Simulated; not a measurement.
**NbN: where the heat goes in a short trajectory**

Level of theory: DFT PBEsol, scalar-relativistic, plane waves, PAW. Settings: plane waves to 420 eV, k-mesh 2×2×2 (shifted by 0.5, 0.5, 0.5 steps), Fermi–Dirac smearing 0.069 eV. The mesh is coarse. No spin polarisation.

18 atoms start on the lattice sites below (V = 191.7 Å³, 1.02 times the source cell's; static pressure 1.38 GPa, largest force component 0.04 eV/Å) with velocities drawn for 800 K; constant energy, fixed cell, 58 steps of 1 fs.

```xyz
18
Lattice="4.4392 -2.5630 -2.8085 -4.4392 -2.5630 -2.8085 0.0000 5.1260 -2.8085" Properties=species:S:1:pos:R:3 pbc="T T T"
Nb    1.4797    2.5630   -4.2127
Nb    0.0000    0.0000   -1.4042
Nb    0.0000    0.0000   -7.0212
Nb    2.9595    0.0000   -4.2127
Nb   -1.4797   -2.5630   -4.2127
Nb   -1.4797    2.5630   -4.2127
Nb   -2.9595    0.0000   -4.2127
Nb    1.4797   -2.5630   -4.2127
Nb    0.0000    0.0000   -4.2127
N     0.0000   -1.7087   -2.8085
N    -1.4797    0.8543   -2.8085
N     2.9595   -1.7087   -2.8085
N     1.4797    0.8543   -5.6170
N     1.4797    0.8543   -2.8085
N    -2.9595   -1.7087   -2.8085
N     0.0000    3.4173   -2.8085
N     0.0000   -1.7087   -5.6170
N    -1.4797    0.8543   -5.6170
```

```csv
t (fs),T (K),kinetic energy (meV/atom),potential energy over the first frame (meV/atom),P with the kinetic part (GPa)
0.0,800,97.7,0.0,2.42
4.0,711,86.8,10.9,2.77
8.0,492,60.1,37.6,3.63
12.0,269,32.9,64.9,4.47
16.0,170,20.8,77.0,4.79
20.0,229,28.0,69.8,4.44
24.0,363,44.3,53.4,3.80
28.0,447,54.6,43.1,3.40
32.0,418,51.0,46.7,3.52
36.0,309,37.7,60.0,4.02
40.0,216,26.4,71.4,4.50
44.0,218,26.6,71.2,4.59
48.0,322,39.3,58.5,4.25
52.0,468,57.1,40.6,3.71
56.0,581,70.9,26.8,3.26
```

T counts 3N − 3 degrees of freedom. Means over every step of the second half, not only the rows shown: T = 371 K, kinetic energy 45.2 meV/atom, potential energy 52.5 meV/atom, P = 3.93 GPa.

Task: Does the potential energy follow equipartition for harmonic vibrations?

Result: In a harmonic crystal each vibration holds as much potential as kinetic energy on average, here 45.2 meV/atom. The run has 52.5, a ratio of 1.16. That is near one, as for a crystal vibrating about its sites. At constant energy a start from the lattice sites hands about half of the kinetic energy to the potential, so T should settle near 400 K. So short a run gives a rough mean.

Task: Split the rise of pressure into the kinetic part and the rest. Can a thermal Grüneisen parameter be estimated?

Result: The program counts the kinetic part as N k_B T/V = 0.48 GPa. The pressure lies 2.55 GPa over the static one in all, so the forces add 2.07 GPa. For a harmonic mode with ω ∝ V^(−γ) and an amplitude that scales with the cell, the forces add (2γ − 2/3)U/V, which needs no equipartition; when U equals the kinetic energy K, this and the kinetic part 2K/(3V) sum to the Mie–Grüneisen γE_th/V. With U = N × 52.5 meV, γ = 1/3 + V ΔP_forces/(2U) = 1.65, for harmonic vibrations a mean over the modes weighted by their potential energy, for uniform scaling of the cell (in a layered or otherwise anisotropic crystal this differs from γ under hydrostatic pressure). Most solids fall between 1 and 3, and tetrahedral, framework and layered ones often lower; anharmonic motion and pressure swings in a cell of 18 atoms make this value uncertain by tenths or more.

Cost: 1 run of about 4.8 core-minutes (earlier runs that led there not counted), on Arm Neoverse V2 (shared hosts).